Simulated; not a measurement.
## Cs2MgCl4 — ²⁵Mg NMR of the central transition

Cell: a computed structure from the Materials Project (it need not be an observed phase), taken as it stands.

Space group Pnma (No. 62); a = 9.8340, b = 7.4736, c = 13.3211 Å.

```csv
site,Wyckoff,site symmetry,x,y,z
Cs1,4c,.m.,0.8662,0.7500,0.9142
Cs4,4c,.m.,0.5188,0.7500,0.1792
Mg,4c,.m.,0.7290,0.2500,0.0771
Cl13,8d,1,0.3224,0.9982,0.3479
Cl14,4c,.m.,0.9934,0.2500,0.4101
Cl17,4c,.m.,0.3142,0.2500,0.5865
```

One atom of each set is listed.

Method: Kohn–Sham DFT, r2SCAN, plane waves and PAW, scalar-relativistic, 500 eV cutoff, Γ-centred 3×4×2 k-points, Fermi–Dirac smearing 0.02 eV.

²⁵Mg has I = 5/2 and Q = 199.4 mb (Pyykkö 2018); at 28.2 T its Larmor frequency is ν₀ = 73.6 MHz. Only the quadrupole interaction is simulated: positions count from each site's isotropic chemical shift, and J coupling is left out, as are shift anisotropy and dipolar coupling, which fast spinning averages.

**Question.** What does the ²⁵Mg spectrum (fast magic-angle spinning) show for each site?

**Answer.** 

```
site          first shell  C_Q (MHz)     η  P_Q (MHz)  δ_QIS (ppm)  breadth (kHz)
  Mg  4 Cl at 2.32–2.34 Å       1.69  0.96       1.94        -4.15          0.674
```

δ_QIS = −(ν_Q²/30ν₀²)[I(I+1) − 3/4](1 + η²/3) × 10⁶ ppm with ν_Q = 3|C_Q|/[2I(2I−1)]; it falls as 1/B₀² in ppm, and the breadth as 1/B₀ in kHz.

Run time: the run behind this (28 atoms in its input) took 3.1 min (wall time) on one thread of Intel Xeon 6975P-C (Granite Rapids). The command was `dft run input.yaml --threads 1 --pin off --max-ram 3072MiB --backend cpu --events-out ev --progress --plain --runs-dir out`. The host was shared, so the time is rough. The program was a development build.
